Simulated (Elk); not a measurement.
CdTe under changes of volume

One of the cells (33.580 Å³/atom); the others are scaled copies at fixed shape and fractional positions:

```
Te Cd
1.0
     0.00000    3.22623    3.22623
     3.22623    0.00000    3.22623
     3.22623    3.22623    0.00000
Te Cd
1 1
Direct
  0.75000 0.75000 0.75000
  0.00000 0.00000 0.00000
```

```yaml
Program: Elk 11.2.3 (patched build)
Functional: PBE
Potentials_or_basis: APW+lo converged
rgkmax: 10
k_mesh: 7 × 7 × 7
Occupations: fermi-dirac, width 0.05 eV
Spin: no spin polarisation
```

| volume (Å³/atom) | energy over the lowest point (meV/atom) | gap on the mesh (eV) |
| --- | --- | --- |
| 30.947 | ? | ? |
| 31.605 | 79.22 | 1.00 |
| 32.263 | 54.34 | 0.93 |
| 33.580 | 19.12 | 0.81 |
| 34.239 | 7.78 | 0.75 |
| 34.897 | 0.00 | 0.69 |

What does the run at 30.947 Å³/atom give?

Energy over the lowest point 109.66 meV/atom; gap on the mesh 1.06 eV.

Worked out: A Birch-Murnaghan fit of order 3 (a polynomial in V^(-2/3)) to the other rows has no minimum within the range. It gives 109.77 meV/atom at 30.947 Å³/atom, against the run's 109.66. A straight line through the other rows of the gap, of slope -3.1 eV per unit of ln V (its deformation potential), extrapolates to 1.06 eV, against the run's 1.06.

Energies are extrapolated to zero smearing.

Caveats: spin-orbit coupling is left out, which moves the levels of the heavy elements; some core charge leaks from the spheres.

Run times: 6 timed runs behind this (PBE equation of state; inputs of 2 atoms) needed 64 to 82 s of wall time each (median 73 s), on 4 threads of Arm Neoverse V1. Launch command: `OMP_NUM_THREADS=4 elk`. The hosts were shared, so the times are rough.
